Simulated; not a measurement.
The calculation used an electronic-structure code, DFT r2SCAN, scalar-relativistic, plane waves, PAW.

Plane waves to 500 eV, a k mesh through Γ of 8×8×6 on the computed 4-atom cell and Gaussian smearing (0.02 eV); no spin polarisation.

```yaml
crystal:
  lattice:
    - [1.68786, -2.25753, 0.00000]
    - [1.68786, 2.25753, 0.00000]
    - [0.00000, 0.00000, 5.24023]
  atoms:
    - { symbol: H, position: [0.55223, 0.44777, 0.45576] }
    - { symbol: H, position: [0.44777, 0.55223, 0.95576] }
    - { symbol: F, position: [0.74691, 0.25309, 0.38224] }
    - { symbol: F, position: [0.25309, 0.74691, 0.88224] }
```

**Question.** Is this geometry at equilibrium? Which atom feels the largest force?

**Answer.** It isn't. Atom 3 (F) feels (0.00, 1.14, 0.54) eV/Å, 1.258 eV/Å in size, and symmetry-related atoms feel the same size.

**Question.** Give all forces and the stress.

**Answer.**
```tsv
atom	Fx	Fy	Fz
H1	0.000	-1.074	-0.537
H2	0.000	1.074	-0.537
F3	0.000	1.138	0.537
F4	0.000	-1.138	0.537
```
Stress (GPa, compression positive):
```
-2.17  0.00  0.00
 0.00 -9.39  0.00
 0.00  0.00 -2.39
```

The cell holds molecules, and where no dispersion correction was added their binding is poorly described.

The r2SCAN single point behind this (4 atoms in its input) took 14 s (wall time) on one thread (processor not recorded). The command was `dft run input.yaml --threads 1 --pin off --max-ram 1331MiB --backend cpu --events-out ev --progress --plain --runs-dir out`. The program was a development build.
